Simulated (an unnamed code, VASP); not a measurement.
## Two plane-wave programs on RbCl

INCAR

```
  ALGO = Normal
  EDIFF = 1E-6
  ENCUT = 520
  GGA = PS
  ISIF = 2
  ISMEAR = 0
  LASPH = True
  LCHARG = False
  LREAL = False
  LWAVE = False
  NBANDS = 15
  NELM = 80
  PREC = Accurate
  SIGMA = 0.05
```

Contents of KPOINTS:

```
k-points
0
Gamma
  8 8 8
```

The input POSCAR:

```
RbCl
1.0
    0.2965595246      3.3392359051      3.3392359051
    3.3392359051      0.2965595246      3.3392359051
    3.3392359051      3.3392359051      0.2965595246
Rb Cl
1 1
Direct
    0.0000000000      0.0000000000      0.0000000000
    0.5000000000      0.5000000000      0.5000000000
```

Input for the unnamed code:

```yaml
crystal:
  lattice:
    - [0.2965595246, 3.3392359051, 3.3392359051]
    - [3.3392359051, 0.2965595246, 3.3392359051]
    - [3.3392359051, 3.3392359051, 0.2965595246]
  atoms:
    - { symbol: Rb, position: [0.0, 0.0, 0.0] }
    - { symbol: Cl, position: [0.5, 0.5, 0.5] }
basis:
  ecutwfc: 420
kpoints:
  mp_grid: { grid: [8, 8, 8] }
hamiltonian:
  xc: pbesol
scf:
  occupations: { method: gaussian, width: 0.05 }
output:
  forces: true
  stress: true
  eigenvalues: true
```

Alike in both runs: task single point; functional PBEsol; k mesh 8 × 8 × 8; occupations gaussian, width 0.05 eV; no spin polarisation.

|  | VASP | unnamed code |
| --- | --- | --- |
| version | VASP 6.6.1 | unnamed code |
| potentials or method | VASP PAW PBE potentials, release 64 (Rb_sv, Cl) | scalar-relativistic, plane waves, PAW |
| plane-wave cutoff (eV) | 520 | 420 |
| valence electrons in the cell | 16 | 16 |

|  | VASP | unnamed code | unnamed code less VASP |
| --- | --- | --- | --- |
| gap on the k mesh at the Fermi level (eV) | 4.95 | 4.96 | +0.005 |
| least direct gap on the mesh (eV) | 4.95 | 4.96 | +0.005 |
| pressure (GPa) | 1.4 | 1.4 | -0.04 |
| largest component of the traceless stress (GPa) | 0.54 | 0.54 | +0.005 |

Caveats: the PAW data sets were made with another functional, which shifts forces and pressure a little (VASP). A k mesh can miss the band edges.

Run times:

|  | unnamed code | VASP |
| --- | --- | --- |
| wall time | 2.9 s | not given |
| run on | 1 thread | 1 core |
| processor | AMD EPYC 7R43 (Zen 3) | Intel Xeon 6975P-C (Granite Rapids) |
| launch command | `dft run input.yaml --threads 1 --pin off --max-ram 2048MiB --backend cpu --events-out ev --progress --plain --runs-dir out` | `mpirun -np 1 vasp_std > vasp.out` |

Each time is that of a single run on a shared host, so it is rough. A time includes anything else that the run computed. The unnamed code was a development build. These times show the scale of the cost.
